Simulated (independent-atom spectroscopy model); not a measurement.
Peak areas are calculated for a homogeneous solid (computed cross sections, dipole angular factors, TPP-2M paths, tabulated binding energies of the elements, no chemical shifts). The TPP-2M gap parameter is set to 0, which shortens the paths if the solid is an insulator. At this photon energy non-dipole terms are ignored and TPP-2M is extrapolated. Listed are full shells bound by more than 14 eV, with kinetic energy above 150 eV and area above 1 % of the strongest (a doublet is listed only if both partners pass the cuts on binding and kinetic energy, and then whole if its stronger partner passes 1 %); Auger lines and the 2s levels of N, O and F are left out, and shallow levels are bands in real solids. Conditions: photon energy 9251.7 eV, 54.7° between source and analyser; density 7.096 g/cm³.

Question: Which composition gives this spectrum?

```csv
binding energy (eV),relative intensity
17.0,1.1
19.8,0.68
37.8,1.0
88.6,6.7
91.4,3.7
109.0,3.9
139.8,14.2
206.5,7.3
223.2,4.3
291.0,5.4
883.8,10.8
902.4,8.0
1021.8,46.9
1044.9,25.7
1187.0,31.5
1196.2,87.3
1274.0,18.3
1436.0,20.4
5723.0,100.0
6164.0,53.5
6548.0,37.9
```

In this model the signal per atom, relative to the largest, is 1.00 for the peak at 5723.0, 0.175 for the peak at 1196.2.

A. Ce₃Zn₁₁
B. CeZn₁₁
C. CeZn₃
D. CeZn₅

Answer: D. Assignments: 17.0 Ce 5p3/2, 19.8 Ce 5p1/2, 37.8 Ce 5s, 88.6 Zn 3p3/2, 91.4 Zn 3p1/2, 109.0 Ce 4d, 139.8 Zn 3s, 206.5 Ce 4p3/2, 223.2 Ce 4p1/2, 291.0 Ce 4s, 883.8 Ce 3d5/2, 902.4 Ce 3d3/2, 1021.8 Zn 2p3/2, 1044.9 Zn 2p1/2, 1187.0 Ce 3p3/2, 1196.2 Zn 2s, 1274.0 Ce 3p1/2, 1436.0 Ce 3s, 5723.0 Ce 2p3/2, 6164.0 Ce 2p1/2, 6548.0 Ce 2s. Intensity over signal per atom gives Ce 100.0/1.00 ≈ 100, Zn 87.3/0.175 ≈ 500, in the ratio 1 : 5.
